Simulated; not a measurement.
## CsI: changes ranked by their effect on the gap on the k mesh

```yaml
crystal:
  lattice:
    - [4.56670, 0.00000, 0.00000]
    - [0.00000, 4.56670, 0.00000]
    - [0.00000, 0.00000, 4.56670]
  atoms:
    - { symbol: Cs, position: [0.00000, 0.00000, 0.00000] }
    - { symbol: I, position: [0.50000, 0.50000, 0.50000] }
```

Atoms are numbered in the order listed.

The cell is COD entry 9008790, as deposited and not checked against the literature; nothing was relaxed.

Level of theory: DFT, PBE, all-electron LAPW, scalar-relativistic.

The runs use a Γ-centred 7×7×7 k mesh, Fermi–Dirac smearing of 0.01 eV, basis error target 0.25 meV/atom, no spin polarisation.

Spin–orbit coupling is off unless a change turns it on.

Spin–orbit coupling changes the gaps of such heavy atoms strongly.

In this reference run the gap on the k mesh is 3.91 eV. Each change below is made alone, on the same k mesh, with fractional coordinates held unless an atom is moved; x, y and z are the Cartesian axes.

Task: Order the changes by the shift of the gap on the k mesh, most negative first.
A. no relativity
B. atom 2 (I) moved by (0.2000, 0.0000, 0.0000) Å
C. functional r2scan
D. volume scaled by 0.9405
E. volume scaled by 1.03
F. z strained by -3 % at fixed volume

Result: F (-0.19 eV), E (-0.10 eV), B (+0.01 eV), A (+0.13 eV), D (+0.21 eV), C (+0.73 eV).

Cost: 7 timed runs behind this (inputs of 2 atoms) took 3.8 to 19 s of wall time each (median 7.3 s), on one thread of Intel Xeon 6975P-C (Granite Rapids) or Intel Xeon Platinum 8259CL (Skylake/Cascade Lake). Launch command: `dft run input.yaml --threads 1 --pin off --max-ram 2048MiB --backend cpu --events-out ev --progress --plain --runs-dir out`. The hosts were shared, and the program was a development build.
